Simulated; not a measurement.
A 6-atom cell of RuAs2 (Pnnm) from a materials database, relaxed with r2SCAN in a plane-wave code. It is orthorhombic, Pnnm (No. 58); conventional cell a = 5.436 Å, b = 6.203 Å, c = 3.000 Å, 16.86 Å³ an atom. Around As lie 3 Ru at 2.46–2.48 Å and 1 As at 2.49 Å; around Ru lie 6 As at 2.46–2.48 Å.

The axes x, y and z are those of this cell:
```yaml
crystal:
  lattice:
    - [5.43560, 0.00000, 0.00000]
    - [0.00000, 6.20253, 0.00000]
    - [0.00000, 0.00000, 3.00020]
  atoms:
    - { symbol: As, position: [0.32914, 0.86672, 0.50000] }
    - { symbol: As, position: [0.67086, 0.13328, 0.50000] }
    - { symbol: As, position: [0.17086, 0.36672, 0.00000] }
    - { symbol: As, position: [0.82914, 0.63328, 0.00000] }
    - { symbol: Ru, position: [0.50000, 0.50000, 0.50000] }
    - { symbol: Ru, position: [0.00000, 0.00000, 0.00000] }
```

Unstrained: The PBE gap is indirect, 0.433 eV (k = (-1/2, -1/2, 0.156) to Γ–Z (0.49 of the way from Γ)), below the direct gap of 0.792 eV at Γ–T (0.50 of the way from Γ). The r2SCAN gap is indirect, 0.573 eV (k = (-1/2, -1/2, 0.156) to Γ–Z (0.49 of the way from Γ)), below the direct gap of 0.945 eV at Γ–T (0.50 of the way from Γ). The HSE06 gap is indirect, 0.948 eV (k = (-1/2, -1/2, 0.156) to Γ–Z (0.49 of the way from Γ)), below the direct gap of 1.529 eV at Γ–T (0.50 of the way from Γ). Meshes: PBE 6×4×8, r2SCAN 6×4×8, HSE06 4×2×6. Strains are changes of length per length. After each strain the atoms were relaxed again with r2SCAN within the symmetry that the strain leaves, so tilts or polar shifts that break it weren't tested; points keep the names that they have in the unstrained zone. Calculated for a static, non-magnetic cell.

Problem. Estimate what uniaxial -5.34 % along z, other directions held does to the gap.

Solution. PBE: the gap goes from 0.433 to 0.422 eV (-0.011 eV); the edges go from (-1/2, -1/2, 0.156) → Γ–Z (0.49) to T → Γ–Z (0.51). HSE06: the gap goes from 0.948 to 0.957 eV (+0.009 eV); the edges go from (-1/2, -1/2, 0.156) → Γ–Z (0.49) to T → Γ–Z (0.51).

Problem. Estimate what epitaxial -0.55 % in the xy plane, free normal strain +0.34 % does to the gap.

Solution. PBE: the gap goes from 0.433 to 0.417 eV (-0.016 eV); the edges go from (-1/2, -1/2, 0.156) → Γ–Z (0.49) to (-1/2, -1/2, 0.154) → Γ–Z (0.49). r2SCAN: the gap goes from 0.573 to 0.556 eV (-0.017 eV); the edges go from (-1/2, -1/2, 0.156) → Γ–Z (0.49) to (-1/2, -1/2, 0.154) → Γ–Z (0.49). HSE06: the gap goes from 0.948 to 0.923 eV (-0.025 eV); the edges go from (-1/2, -1/2, 0.156) → Γ–Z (0.49) to (-1/2, -1/2, 0.154) → Γ–Z (0.49). The r2SCAN energy rises by 1.4 meV an atom.

Problem. Apply uniaxial -2.75 % along y, other directions held. How far does the gap move, against the unstrained cell?

Solution. PBE: the gap goes from 0.433 to 0.345 eV (-0.088 eV); the edges go from (-1/2, -1/2, 0.156) → Γ–Z (0.49) to T → Γ–Z (0.48). r2SCAN: the gap goes from 0.573 to 0.499 eV (-0.074 eV); the edges go from (-1/2, -1/2, 0.156) → Γ–Z (0.49) to T → Γ–Z (0.48). HSE06: the gap goes from 0.948 to 0.819 eV (-0.129 eV); the edges go from (-1/2, -1/2, 0.156) → Γ–Z (0.49) to T → Γ–Z (0.48). The r2SCAN energy rises by 16.8 meV an atom.

The runs are scalar-relativistic, without spin-orbit coupling.

Where an edge lies off the special points, it is a point of the mesh or the k point where a search put PBE's edge or least direct gap, reused for the other functionals, whose own edges may lie a little apart.

Coordinates of k points refer to the reciprocal vectors of the primitive cell of the runs.

The meshes of the hybrids are coarse, so their gaps aren't converged to the digits shown.

Wall-clock times with 6 atoms in the input: PBE single point (4 runs), 2.7 to 2.8 s each; r2SCAN single point (3 runs), 5.2 to 5.5 s each; HSE06 single point (4 runs), 54 to 60 s each. They ran on 4 threads of Intel Xeon 6975P-C (Granite Rapids). Launch command: `dft run input.yaml --threads 4 --pin off --max-ram 4608MiB --backend cpu --events-out ev --progress --plain --runs-dir out`. The times give a sense of scale, and aren't a controlled comparison. The hosts were shared, so the times are rough. The program was a development build.
